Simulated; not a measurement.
InGaP₂: an alloy series on one sublattice

InGaP₂, R3m, a = 3.999 Å, c = 19.686 Å. The structure is a Materials Project entry; whether it is the stable form wasn't checked. The program: PBEsol, PAW, 420 eV, Γ-centred 6×6×6 mesh on 16 atoms, Gaussian smearing 0.10 eV; no spin polarisation. As replaces P on a share x of its sites in ordered cells of 16 atoms, relaxed within their symmetry; both ends keep this structure, and each row is the lowest of the orders tried at that x (1 to 2). The mixing energy is per mixed site over the two ends. The end at x = 1, InGaAs$_{2}$, was made by replacing every P; whether it exists in this structure wasn't checked, and against its stable phases the mixing energies would lie higher. A gap is open only at x = 0.00, 0.12, 0.25, 0.50; the other cells are metals at this level.

| x | mixing energy (meV/site) | V (Å³/atom) |
| --- | --- | --- |
| 0.000 | 0.0 | 22.720 |
| 0.125 | -4.5 | 23.035 |
| 0.250 | 10.5 | 23.360 |
| 0.500 | 15.0 | 24.029 |
| 0.750 | ? | ? |
| 1.000 | 0.0 | 25.412 |

Fit the regular-solution form ΔH = Ω x(1 − x), and V = the straight line between the end volumes + b x(1 − x), to the other rows and predict the missing row.

With w = x(1 − x): x = 0.125, w = 0.1094, ΔH/w = -41, excess volume -0.021; x = 0.250, w = 0.1875, ΔH/w = 56, excess volume -0.033; x = 0.500, w = 0.2500, ΔH/w = 60, excess volume -0.037. Least squares through zero (Σ w·y / Σ w²) gives Ω = 47.68 meV and b = -0.1623 Å³. ΔH/w isn't constant, so Ω is only an average. At face value a random solution would unmix below Ω/2k_B = 280 K. The orders tried at one x differ by up to 22 meV/site, and taking the lowest tends to put Ω under a random alloy's. At x = 0.750, w = 0.1875: ΔH = 8.9 meV/site and V = 24.709 Å³/atom (computed 24.716). The run gave 11.4 meV/site, so the fit is 2.5 meV/site too low, within the rms miss on the fitted rows (6.0 meV/site): the form describes this series only roughly. Note that the gap is closed there and open in the run one row up.

Run times: 4 of the runs behind this (PBEsol cell relaxation; inputs of 16 atoms) took 47 s to 2.7 min of wall time each, on 2 threads of Intel Xeon 6975P-C (Granite Rapids). Launch command: `dft run input.yaml --threads 2 --pin off --max-ram 5120MiB --backend cpu --events-out ev --progress --plain --runs-dir out`. The hosts were shared with other jobs. The program was a development build.
